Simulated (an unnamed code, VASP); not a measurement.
BeSe in VASP and in the unnamed code

File INCAR:

```
SYSTEM = BeSe
ALGO = Normal ; EDIFF = 1E-6
ENCUT = 520 ; GGA = PE
ISIF = 2 ; ISMEAR = 0
LASPH = .True. ; LCHARG = .False.
LREAL = .False. ; LWAVE = .False.
NBANDS = 11 ; NELM = 80
PREC = Accurate ; SIGMA = 0.05
```

The input KPOINTS:

```
k-points
0
Gamma
  8 8 8
  0 0 0
```

Contents of POSCAR:

```
BeSe
1.0
    0.0000000000      2.3227199291      3.0195359079
    2.3227199291      0.0000000000      3.0195359079
    2.3227199291      2.3227199291      0.0000000000
Be Se
1 1
Direct
    0.0000000000      0.0000000000      0.0000000000
    0.7500000000      0.7500000000      0.7500000000
```

Input for the unnamed code:

```yaml
crystal:
  lattice:
    - [0.0, 2.3227199291, 3.0195359079]
    - [2.3227199291, 0.0, 3.0195359079]
    - [2.3227199291, 2.3227199291, 0.0]
  atoms:
    - { symbol: Be, position: [0.0, 0.0, 0.0] }
    - { symbol: Se, position: [0.75, 0.75, 0.75] }
basis:
  ecutwfc: 420
kpoints:
  mp_grid: { grid: [8, 8, 8] }
hamiltonian:
  xc: pbe
scf:
  occupations: { method: gaussian, width: 0.05 }
output:
  forces: true
  stress: true
  eigenvalues: true
```

Alike in both runs: task single point; functional PBE; k mesh 8 × 8 × 8; occupations gaussian, width 0.05 eV; no spin polarisation.

```csv
,VASP,unnamed code
version,VASP 6.6.1,unnamed code
potentials or method,"VASP PAW PBE potentials, release 64 (Be, Se)","scalar-relativistic, plane waves, PAW"
plane-wave cutoff (eV),520,420
valence electrons in the cell,8,18
```

|  | VASP | unnamed code | unnamed code less VASP |
| --- | --- | --- | --- |
| gap on the k mesh at the Fermi level (eV) | 1.15 | 1.16 | +0.012 |
| least direct gap on the mesh (eV) | 2.20 | 2.21 | +0.009 |
| pressure (GPa) | 5.6 | 5.4 | -0.22 |
| largest component of the traceless stress (GPa) | 21.33 | 21.39 | +0.052 |

The functional is the same, so the differences come from potentials, cutoffs and numerics. The two sets of potentials don't hold the same shells in valence.

A k mesh can miss the band edges.

Time and hardware:

- unnamed code: 1.7 s of wall time on 1 thread (processor not recorded), started by `dft run input.yaml --threads 1 --pin off --max-ram 1228MiB --backend cpu --events-out ev --progress --plain --runs-dir out`.

Each time is that of a single run on a shared host, so it is rough. A time includes anything else that the run computed. The unnamed code was a development build. These times show the scale of the cost.
